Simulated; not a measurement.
Runs of the program on Y2BiO2. The structure is tetragonal, space group I4/mmm (No. 139). The conventional cell has a = 3.871 Å, b = 3.871 Å, c = 13.473 Å, α = 90.00°, β = 90.00°, γ = 90.00°. Bi (site symmetry 4/mmm) is surrounded by 8 Y at 3.56 Å and 4 Bi at 3.87 Å and 8 O at 3.88 Å. Y (site symmetry 4mm) has 4 O at 2.23 Å as nearest neighbours. O (site symmetry -4m2) is surrounded by 4 Y at 2.23 Å. The cell comes from a database or a generator and needn't be the stable form of this composition.

```tsv
level	U	hubbard projectors	double counting	gap on the mesh (eV)	pressure (GPa)	largest force (eV/Å)
LDA+U	Y d U = 6 eV	ortho-atomic (the default)	fll (the default)	none	2.4	0.08
LDA+U	Y d U = 4 eV	ortho-atomic (the default)	fll (the default)	none	-0.4	0.12
LDA+U	Y d U = 3 eV	ortho-atomic (the default)	fll (the default)	none	-1.7	0.22
LDA+U	Y d U = 8 eV	ortho-atomic (the default)	fll (the default)	none	(c)	(b)
LDA	-	-	-	none	(a)	0.48
```

Alike in all rows: task projected density of states; potentials or basis built-in PAW; no spin polarisation; cell as given; k mesh 10 × 10 × 10; cutoff (eV) 420; smearing fermi-dirac 0.05 eV.

**Question.** Estimate the missing entries.

**Answer.** (a) -5.2; (b) 0.30; (c) 5.3.

Caveats: spin-orbit coupling is left out, which moves the levels of the heavy elements; an odd number of electrons without spin polarisation forces a metal; a magnetic or distorted state may lie lower; the PAW data sets come from PBE, with cores solved anew for the run's functional, which leaves a small shift of forces and pressure; the density of states is complete only up to the lowest level of the last band computed; U without spin polarisation on a metal has little footing (some runs).

A k mesh can miss the band edges, and the runs leave out spin-orbit coupling on Bi, Y.

A gap of «none» marks a metal or a gap under the smearing width.

Timing: 5 timed runs behind this (inputs of 5 atoms) took 31 to 45 s of wall time each (median 37 s), on 2 threads of Arm Neoverse V2. Launch command: `dft run input.yaml --threads 2 --pin off --max-ram 5632MiB --backend cpu --events-out ev --progress --plain --runs-dir out`. The hosts were shared, so the times are rough. The program was a development build.
